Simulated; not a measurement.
A plane-wave DFT run (scalar-relativistic PAW potentials unless the input names others): input and command.

```yaml
crystal:
  lattice:
    - [14.8, 0.0, 0.0]
    - [0.0, 11.9, 0.0]
    - [0.0, 0.0, 15.4]
  atoms:
    - { symbol: In, position: [0.5, 0.3679252849, 0.5], spin: 0.4 }
    - { symbol: Te, position: [0.2876095797, 0.3679252849, 0.5], spin: 0.4 }
    - { symbol: Te, position: [0.7123904203, 0.3679252849, 0.5], spin: 0.4 }
    - { symbol: In, position: [0.5, 0.6320747151, 0.2958845311], spin: 0.4 }
    - { symbol: In, position: [0.5, 0.6320747151, 0.7041154689], spin: 0.4 }
    - { symbol: Te, position: [0.5, 0.3679252849, 0.2958845311], spin: 0.4 }
    - { symbol: Te, position: [0.5, 0.3679252849, 0.7041154689], spin: 0.4 }
    - { symbol: In, position: [0.2876095797, 0.6320747151, 0.5], spin: 0.4 }
    - { symbol: In, position: [0.7123904203, 0.6320747151, 0.5], spin: 0.4 }
    - { symbol: Te, position: [0.5, 0.6320747151, 0.5], spin: 0.4 }
basis:
  ecutwfc: 420
  ecutrho_ratio: 0
kpoints:
  mp_grid: { grid: [1, 1, 1] }
hamiltonian:
  xc: pbe
scf:
  occupations: { method: gaussian, width: 0.05 }
  max_iter: 60
output:
  forces: true
  eigenvalues: true
magnetization:
  spin_polarized: true
relax:
  adjacent_minimum: "off"
  f_tol: 0.03
  max_steps: 40
```

```bash
dft run input.yaml --threads 4 --pin off --max-ram 11264MiB --backend cpu --events-out ev --progress --plain --runs-dir out
```

Question: What is wrong with this input?

Answer: The program refuses it, because of a density cutoff too low for products of the waves, which reach up to 4 times the waves' cutoff (basis.ecutrho_ratio: not typed → 0). Without that key it is accepted.

Abridged log:
```
Error: invalid value for `basis.ecutrho_ratio`: must be in [1, 1024]; got 0
```